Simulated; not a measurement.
Two inputs for NaLaMgWO6

Cell: a Materials Project structure (computed, not necessarily an observed phase).

```cif
data_NaLaMgWO6
_symmetry_space_group_name_H-M 'P4/nmm:1'
_symmetry_Int_Tables_number 129
_cell_length_a 5.6035
_cell_length_b 5.6035
_cell_length_c 8.0198
_cell_angle_alpha 90.000
_cell_angle_beta 90.000
_cell_angle_gamma 90.000
loop_
_atom_site_label
_atom_site_type_symbol
_atom_site_symmetry_multiplicity
_atom_site_Wyckoff_symbol
_atom_site_fract_x
_atom_site_fract_y
_atom_site_fract_z
Na Na 2 b 0.0000 0.0000 0.5000
La La 2 a 0.0000 0.0000 0.0000
Mg Mg 2 c 0.0000 0.5000 0.2552
W W 2 c 0.0000 0.5000 0.7431
O9 O 8 j 0.2435 0.2565 0.7704
O11 O 2 c 0.0000 0.5000 0.9965
O13 O 2 c 0.0000 0.5000 0.5099
```

One atom of each set is listed.

Reference run. Level of theory: DFT, PBE, plane waves and PAW, scalar-relativistic, 420 eV cutoff, Γ-centred 4×4×3 k-points, Fermi–Dirac smearing 0.02 eV.

**Question.** The input is changed as follows: `hamiltonian.dispersion`: not typed → d3bjatm; `hamiltonian.hubbard`: not typed → {sites: [{species: W, l: d, u_eff: 5.0}], double_counting: fll}. What happens to V_zz (10²¹ V/m²) and η?

**Answer.** 

```
site  V_zz reference  η reference  V_zz changed  η changed
  Na            0.17         0.00          0.17       0.00
  La            0.69         0.00          0.50       0.00
  Mg           0.012         0.00         0.023       0.00
   W           -2.24         0.00         -2.62       0.00
  O9           -1.05         0.62          1.15       0.80
 O11            0.73         0.00          0.99       0.00
 O13           -0.96         0.00         -0.27       0.00
```

The largest change of V_zz along a kept axis is on O13, from -0.96 to -0.27. In per cent, |V_zz| changes by -29 on La, +17 on W, -72 to +36 on O (all sites that start above 0.5, bar those whose gradient vanishes or changes sign or whose main axis turns by over 40°). On O9 the largest principal value lies along another axis in the second run, so the two V_zz can't be compared directly. The dispersion term itself leaves the density as it is. SCF iterations: 8 and 13.

On the reference run: The largest force is 0.9 eV/Å, so the atoms aren't at the calculated equilibrium and relaxing them would move these values. Without spin–orbit coupling the gradients at and beside W can be off by some per cent, at some sites by more.

Time and hardware: of two timed runs behind this (inputs of 20 atoms), the shorter took 30 s of wall time and the longer 47 s, on one thread of Arm Neoverse V2. Launch command: `dft run input.yaml --threads 1 --pin off --max-ram 2560MiB --backend cpu --events-out ev --progress --plain --runs-dir out`. The hosts were shared with other jobs. The program was a development build.
